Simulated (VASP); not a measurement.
# Cr (Cmcm) in VASP: a series of runs

One crystal, Cr, is run at these levels: PBE+D3(BJ); tasks: single point.

Everything below comes from runs of VASP 6.6.1. Logs are shortened: lines on timing, memory, paths and dates and some standing lists are left out, and cuts for length are marked.

### Step 1. The structure

Symmetry: Cmcm, No. 63, orthorhombic system. The conventional cell has a = 2.294 Å, b = 4.934 Å, c = 4.064 Å, α = 90.00°, β = 90.00°, γ = 90.00°. Around Cr (site symmetry m2m) lie 8 Cr at 2.29 to 2.62 Å.

This isn't the form of Cr at room conditions, which is bcc.

### Step 2. Single point, PBE+D3(BJ), collinear spin, typed start

Contents of INCAR:

```
SYSTEM = Cr
PREC = Accurate
ENCUT = 520
EDIFF = 1E-6
ISMEAR = 0
SIGMA = 0.1
LREAL = .FALSE.
LASPH = .TRUE.
NELM = 150
ALGO = Normal
ISIF = 2
LWAVE = .FALSE.
LCHARG = .FALSE.
ISPIN = 2
MAGMOM = 3 3
LORBIT = 11
LMAXMIX = 4
GGA = PE
IVDW = 12
NBANDS = 23
```

Contents of KPOINTS:

```
Automatic mesh
0
G
  8 8 4
  0 0 0
```

Contents of POSCAR:

```
Cr
1.0
    1.1470505050     -2.4670251200      0.0000000000
    1.1470505050      2.4670251200      0.0000000000
    0.0000000000      0.0000000000      4.0643107400
Cr
2
Direct
    0.1294674200      0.8705325800      0.7500000000
    0.8705325800      0.1294674200      0.2500000000
```

Potentials or basis: VASP PAW PBE potentials, release 64 (Cr_pv).

The run is started by

```sh
cat potpaw_PBE.64/Cr_pv/POTCAR > POTCAR
mpirun -np 1 vasp_std > vasp.out
```

OUTCAR:

```text
SYSTEM = Cr
   PREC = Accurate
   ENCUT = 520
   EDIFF = 1E-6
   ISMEAR = 0
   LREAL = .FALSE.
   LASPH = .TRUE.
   NELM = 150
   ISIF = 2
   ISPIN = 2
   LORBIT = 11
   GGA = PE
   IVDW = 12
 IVDW          = 12

 ion  position               nearest neighbor table
   1  0.129  0.871  0.750-   2 2.40   2 2.40   2 2.62   2 2.62   2 2.62   2 2.62
   2  0.871  0.129  0.250-   1 2.40   1 2.40   1 2.62   1 2.62   1 2.62   1 2.62

  LATTYP: Found a base centered orthorhombic cell.
 ALAT       =     2.2941010100
 B/A-ratio  =     2.1507554456
 C/A-ratio  =     1.7716354782

  Lattice vectors:

 A1 = (   1.1470505050,  -2.4670251200,   0.0000000000)
 A2 = (   1.1470505050,   2.4670251200,   0.0000000000)
 A3 = (   0.0000000000,   0.0000000000,   4.0643107400)

Analysis of symmetry for initial positions (statically):
=====================================================================
 Subroutine PRICEL returns:
 Original cell was already a primitive cell.

 Routine SETGRP: Setting up the symmetry group for a
 base centered orthorhombic supercell.

 Subroutine GETGRP returns: Found  8 space group operations
 (whereof  4 operations were pure point group operations)
 out of a pool of  8 trial point group operations.

The static configuration has the point symmetry C_2h.
 The point group associated with its full space group is D_2h.

Analysis of symmetry for dynamics (positions and initial velocities):
=====================================================================
 Subroutine PRICEL returns:
 Original cell was already a primitive cell.

 Routine SETGRP: Setting up the symmetry group for a
 base centered orthorhombic supercell.

 Subroutine GETGRP returns: Found  8 space group operations
 (whereof  4 operations were pure point group operations)
 out of a pool of  8 trial point group operations.

The dynamic configuration has the point symmetry C_2h.
 The point group associated with its full space group is D_2h.

Analysis of structural, dynamic, and magnetic symmetry:
=====================================================================
 Subroutine PRICEL returns:
 Original cell was already a primitive cell.

 Routine SETGRP: Setting up the symmetry group for a
 base centered orthorhombic supercell.

 Subroutine GETGRP returns: Found  8 space group operations
 (whereof  4 operations were pure point group operations)
 out of a pool of  8 trial point group operations.

The overall configuration has the point symmetry C_2h.
 The point group associated with its full space group is D_2h.

 Subroutine INISYM returns: Found  8 space group operations
 (whereof  4 operations are pure point group operations),
 and found     1 'primitive' translations

----------------------------------------------------------------------------------------

                                     Primitive cell

  volume of cell :      23.0024

  direct lattice vectors                    reciprocal lattice vectors
     1.147050505 -2.467025120  0.000000000     0.435900597 -0.202673250  0.000000000
     1.147050505  2.467025120  0.000000000     0.435900597  0.202673250  0.000000000
     0.000000000  0.000000000  4.064310740     0.000000000  0.000000000  0.246044179

  length of vectors
     2.720650254  2.720650254  4.064310740     0.480713820  0.480713820  0.246044179

  position of ions in fractional coordinates (direct lattice)
     0.129467420  0.870532580  0.750000000
     0.870532580  0.129467420  0.250000000

  ion indices of the primitive-cell ions
   primitive index   ion index
                 1           1
                 2           2

----------------------------------------------------------------------------------------

 KPOINTS: Automatic mesh

Automatic generation of k-mesh.
 Grid dimensions read from file:
 generate k-points for:    8    8    4

 Generating k-lattice:

  Cartesian coordinates                     Fractional coordinates (reciprocal lattice)
     0.054487575 -0.025334156  0.000000000     0.125000000 -0.000000000  0.000000000
     0.054487575  0.025334156  0.000000000    -0.000000000  0.125000000  0.000000000
     0.000000000  0.000000000  0.061511045     0.000000000  0.000000000  0.250000000

  Length of vectors
     0.060089228  0.060089228  0.061511045

  Shift w.r.t. Gamma in fractional coordinates (k-lattice)
     0.000000000  0.000000000  0.000000000

 Subroutine IBZKPT returns following result:
 ===========================================

 Found     63 irreducible k-points:

 Following reciprocal coordinates:
            Coordinates               Weight
  0.000000  0.000000  0.000000      1.000000
  0.125000  0.000000  0.000000      4.000000
  0.250000  0.000000  0.000000      4.000000
  0.375000  0.000000  0.000000      4.000000
  0.500000  0.000000  0.000000      2.000000
  0.125000  0.125000  0.000000      2.000000
[... 16 lines left out ...]
  0.125000  0.000000  0.250000      8.000000
  0.250000  0.000000  0.250000      8.000000
 [... further k-points ...]
   k-points           NKPTS =     63   k-points in BZ     NKDIM =     63   number of bands    NBANDS=     23
   number of dos      NEDOS =    301   number of ions     NIONS =      2
   total plane-waves  NPLWV =  12000
   dimension x,y,z NGX =    20 NGY =   20 NGZ =   30
   dimension x,y,z NGXF=    40 NGYF=   40 NGZF=   60
   ions per type =               2
   NGX,Y,Z   is equivalent  to a cutoff of  12.22, 12.22, 12.27 a.u.
   NGXF,Y,Z  is equivalent  to a cutoff of  24.44, 24.44, 24.54 a.u.
 SYSTEM =  Cr
   PREC   = accura    normal or accurate (medium, high low for compatibility)
   ISTART =      0    job   : 0-new  1-cont  2-samecut
   ICHARG =      2    charge: 1-file 2-atom 10-const
   ISPIN  =      2    spin polarized calculation?
   LNONCOLLINEAR =      F non collinear calculations
   LSORBIT =      F    spin-orbit coupling
   LASPH  =      T    aspherical Exc in radial PAW
   ENCUT  =  520.0 eV  38.22 Ry    6.18 a.u.   5.06  5.06  7.56*2*pi/ulx,y,z
   NELM   =    150;   NELMIN=  2; NELMDL= -5     # of ELM steps
   EDIFF  = 0.1E-05   stopping-criterion for ELM
   LREAL  =      F    real-space projection
   EDIFFG = 0.1E-04   stopping-criterion for IOM
   NSW    =      0    number of steps for IOM
   IBRION =     -1    ionic relax: 0-MD 1-quasi-New 2-CG
   NFREE  =      0    steps in history (QN), initial steepest desc. (CG)
   ISIF   =      2    stress and relaxation
   ISYM   =      2    0-nonsym 1-usesym 2-fastsym
   POTIM  = 0.5000    time-step for ionic-motion
   TEBEG  =    0.0;   TEEND  =   0.0 temperature during run
   PSTRESS=    0.0 pullay stress
   NELECT =      24.0000    total number of electrons
   NUPDOWN=      -1.0000    fix difference up-down
   EMIN   =  10.00;   EMAX   =-10.00  energy-range for DOS
   EFERMI =   0.00;   METHOD = LEGACY
   ISMEAR =     0;   SIGMA  =   0.10  broadening in eV -4-tet -1-fermi 0-gaus
   EFERMI_NEDOS =   21; number of points for ismear=-14 and -15
   IALGO  =     38    algorithm
   IMIX   =      4    mixing-type and parameters
     AMIX     =   0.40;   BMIX     =  1.00
     AMIX_MAG =   1.60;   BMIX_MAG =  1.00
  volume/ion in A,a.u.               =      11.50        77.61
  Fermi-wavevector in a.u.,A,eV,Ry     =   1.660431  3.137760 37.511698  2.757032
  Thomas-Fermi vector in A             =   2.747669
   LORBIT       =     11    0 simple, 1 ext, 2 COOP (PROOUT), +10 PAW based schemes
   GGA     = PE    functional components
   LHFCALC =     F    Hartree Fock is set to
   AEXX    =    0.0000 exact exchange contribution
   IVDW    =    12    specifies the selected vdW correction
   LEPSILON=     F    determine dielectric tensor
   LRPA    =     F    only Hartree local field effects (RPA)
 spin polarized calculation
 Gauss-broadening in eV      SIGMA  =   0.10
  energy-cutoff  :      520.00
  volume of cell :       23.00
 maximum number of plane-waves:       646
   NGX = 11   NGY = 11   NGZ = 15

 number of electron      23.9999987 magnetization       0.0009496

 Free energy of the ion-electron system (eV)
  ---------------------------------------------------
  ext. energy  EPLUGINS =         0.00000000
  ---------------------------------------------------
  free energy    TOTEN  =       -18.35464009 eV

  energy without entropy =      -18.33567500  energy(sigma->0) =      -18.34515755

 E-fermi :  11.0169     XC(G=0): -13.6701

 val. band max:       11.0060338984   @ k =   0.2500   0.1250   0.2500
 cond. band min:      11.0182202899   @ k =   0.3750   0.1250   0.0000
 fundamental gap:      0.0121863915
 Fermi energy:        11.0168661872

 spin component 1

 k-point     1 :       0.0000    0.0000    0.0000
  band No.  band energies     occupation
      1     -32.4675      1.00000
      2     -31.9372      1.00000
      3     -31.6890      1.00000
      4     -31.5089      1.00000
      5     -31.4537      1.00000
      6     -31.4424      1.00000
[... 15 lines left out ...]
     22      26.9121      0.00000
     23      31.4917      0.00000
[... 575 lines left out ...]
      1     -32.2537      1.00000
      2     -32.0772      1.00000
      3     -32.0063      1.00000
      4     -31.9211      1.00000
      5     -31.7539      1.00000
      6     -31.5862      1.00000
[... 15 lines left out ...]
     22      27.1583      0.00000
     23      28.2995      0.00000

 [... further k-points ...]

 spin component 2

 k-point     1 :       0.0000    0.0000    0.0000
  band No.  band energies     occupation
      1     -32.4670      1.00000
      2     -31.9367      1.00000
      3     -31.6885      1.00000
      4     -31.5085      1.00000
      5     -31.4533      1.00000
      6     -31.4420      1.00000
[... 15 lines left out ...]
     22      26.9123      0.00000
     23      31.4918      0.00000
[... 575 lines left out ...]
      1     -32.2533      1.00000
      2     -32.0768      1.00000
      3     -32.0060      1.00000
      4     -31.9206      1.00000
      5     -31.7534      1.00000
      6     -31.5857      1.00000
[... 15 lines left out ...]
     22      27.1584      0.00000
     23      28.2998      0.00000

 [... further k-points ...]

------------------------ aborting loop because EDIFF is reached ----------------------------------------

 Edisp (eV)   -0.99432

 E8    (eV) :    -0.4420

  FORCE on cell =-STRESS in cart. coord.  units (eV):
  Direction    XX          YY          ZZ          XY          YZ          ZX
  --------------------------------------------------------------------------------------
  -------------------------------------------------------------------------------------
  Total       0.27646    -0.74121     0.66274     0.00000     0.00000     0.00000
  in kB      19.25613   -51.62747    46.16157     0.00000     0.00000     0.00000
  external pressure =        4.60 kB  Pullay stress =        0.00 kB

 VOLUME and BASIS-vectors are now :
 -----------------------------------------------------------------------------
  energy-cutoff  :      520.00
  volume of cell :       23.00
      direct lattice vectors                 reciprocal lattice vectors
     1.147050505 -2.467025120  0.000000000     0.435900597 -0.202673250  0.000000000
     1.147050505  2.467025120  0.000000000     0.435900597  0.202673250  0.000000000
     0.000000000  0.000000000  4.064310740     0.000000000  0.000000000  0.246044179

 POSITION                                       TOTAL-FORCE (eV/Angst)
 -----------------------------------------------------------------------------------
      1.14705      1.82823      3.04823         0.000000     -0.098612      0.000000
      1.14705     -1.82823      1.01608         0.000000      0.098612     -0.000000
 -----------------------------------------------------------------------------------
    total drift:                               -0.000000     -0.000000     -0.000000

  FREE ENERGIE OF THE ION-ELECTRON SYSTEM (eV)
  ---------------------------------------------------
  free  energy   TOTEN  =       -19.3489587628 eV

  energy  without entropy=      -19.3299936663  energy(sigma->0) =      -19.33947621

 total charge

# of ion       s       p       d       tot
------------------------------------------
    1        0.445   6.395   4.271  11.111
    2        0.445   6.395   4.271  11.111
--------------------------------------------------
tot          0.890  12.790   8.543  22.223

 magnetization (x)

# of ion       s       p       d       tot
------------------------------------------
    1        0.000   0.000   0.000   0.000
    2        0.000   0.000   0.000   0.000
--------------------------------------------------
tot          0.000   0.000   0.001   0.001
```

Run time: 70 s. Hardware: 1 thread of Intel Xeon Platinum 8259CL at 2.50GHz (Skylake/Cascade Lake), shared host; peak memory 0.18 GiB.

What came out:

- Free energy: -19.3490 eV
- Pressure: 0.5 GPa
- Largest force: 0.099 eV/Å
- Band gap on the k mesh: none (metal or under the smearing width)
- Net moment: 0.00 μB per cell
- Valence electrons inside the program's atomic spheres: Cr 11.11
- Dispersion energy per atom: -0.497 eV

Forces on the atoms (eV/Å):
```
Cr   0.000 -0.099  0.000
Cr   0.000  0.099  0.000
```

Levels at points of the mesh, in eV from the Fermi level:
Spin up:
| k point | band 8 | band 9 | band 10 | band 11 | band 12 | band 13 | band 14 | band 15 | band 16 | band 17 |
| --- | --- | --- | --- | --- | --- | --- | --- | --- | --- | --- |
| (0.00, 0.00, 0.00) | -4.34 | -2.20 | -1.97 | -0.88 | 0.17 | 0.99 | 1.01 | 1.02 | 1.69 | 1.84 |
| (0.50, 0.00, 0.00) | -3.82 | -3.77 | -1.35 | -0.30 | 0.03 | 0.25 | 1.84 | 2.04 | 2.23 | 4.36 |
| (0.50, 0.50, 0.00) | -3.49 | -2.62 | -2.43 | -1.96 | -1.44 | 0.53 | 2.04 | 2.54 | 2.72 | 3.84 |
| (0.00, 0.00, 0.50) | -5.54 | -1.98 | -1.98 | -1.18 | -1.18 | 0.54 | 0.54 | 0.76 | 0.76 | 2.31 |
| (0.50, 0.00, 0.50) | -4.16 | -2.38 | -2.38 | 0.08 | 0.08 | 1.33 | 1.33 | 2.36 | 2.36 | 4.81 |
| (0.50, 0.50, 0.50) | -4.35 | -2.74 | -2.74 | 0.31 | 0.31 | 1.52 | 1.52 | 2.29 | 2.29 | 2.43 |
Spin down:
```tsv
k point	band 10	band 11	band 12	band 13	band 14	band 15
(0.00, 0.00, 0.00)	-1.97	-0.88	0.17	0.99	1.01	1.02
(0.50, 0.00, 0.00)	-1.35	-0.29	0.03	0.25	1.84	2.04
(0.50, 0.50, 0.00)	-2.43	-1.96	-1.44	0.53	2.04	2.54
(0.00, 0.00, 0.50)	-1.98	-1.18	-1.18	0.54	0.54	0.76
(0.50, 0.00, 0.50)	-2.38	0.08	0.08	1.33	1.33	2.36
(0.50, 0.50, 0.50)	-2.74	0.31	0.31	1.52	1.52	2.29
```

Caveat: the k mesh is coarse (spacing up to 0.39 Å⁻¹), so the values aren't converged; the starting moments collapsed, and a magnetic state may lie lower; pairwise dispersion overbinds metals, which lowers pressure and volume.

### Step 3. Single point, PBE+D3(BJ)

This run uses another cell than the first one, of the same volume but with other edges.

Contents of INCAR:

```
SYSTEM = Cr
PREC = Accurate ; ENCUT = 520
EDIFF = 1E-6 ; ISMEAR = 0
SIGMA = 0.1 ; LREAL = .FALSE.
LASPH = .TRUE. ; NELM = 100
ALGO = Fast ; ISIF = 2
LWAVE = .FALSE. ; LCHARG = .TRUE.
GGA = PE ; IVDW = 12
LELF = .TRUE. ; LVHAR = .TRUE.
NBANDS = 19
```

Contents of KPOINTS:

```
regular mesh
0
G
  20 20 10
  0 0 0
```

Contents of POSCAR:

```
Cr
1.0
    1.1409752956     -2.4096206304      0.0000000000
    1.1409752956      2.4096206304      0.0000000000
    0.0000000000      0.0000000000      4.1835735559
Cr
2
Direct
    0.1392664823      0.8607335177      0.7500000000
    0.8607335177      0.1392664823      0.2500000000
```

Potentials or basis: VASP PAW PBE potentials, release 64 (Cr_pv).

The run is started by

```sh
cat potpaw_PBE.64/Cr_pv/POTCAR > POTCAR
mpirun -np 1 vasp_std > vasp.out
```

Run time: 3.5 min. Hardware: 1 thread of Intel Xeon Platinum 8488C (Sapphire Rapids), shared host; peak memory 0.33 GiB.

The run converged. Its results:

```
Free energy                : -19.3855 eV
Pressure                   : -0.4 GPa
Largest force              : 0.004 eV/Å
Band gap on the k mesh     : none (metal or under the smearing width)
Dispersion energy per atom : -0.497 eV
```

Forces on the atoms (eV/Å):
```
Cr   0.000  0.004  0.000
Cr   0.000 -0.004  0.000
```

Stress tensor (GPa, compression positive):
```
-0.37  0.00  0.00
 0.00 -0.29  0.00
 0.00  0.00 -0.45
```

Levels at points of the mesh, in eV from the Fermi level:
```
           k point  band 10  band 11  band 12  band 13  band 14  band 15
(0.00, 0.00, 0.00)    -1.83    -0.43    -0.22     0.51     0.97     1.06
(0.50, 0.00, 0.00)    -1.31    -0.20    -0.13     0.24     2.13     2.20
(0.50, 0.50, 0.00)    -2.19    -1.83    -1.39     0.65     2.29     2.66
(0.00, 0.00, 0.50)    -1.92    -1.32    -1.32     0.66     0.66     0.97
(0.50, 0.00, 0.50)    -2.41     0.25     0.25     1.31     1.31     2.52
(0.50, 0.50, 0.50)    -2.78     0.47     0.47     1.58     1.58     2.48
```

Caveat: the run has no spin polarisation; pairwise dispersion overbinds metals, which lowers pressure and volume. Spin polarisation is off, so any magnetic state and its effect on volume and gap are missing.
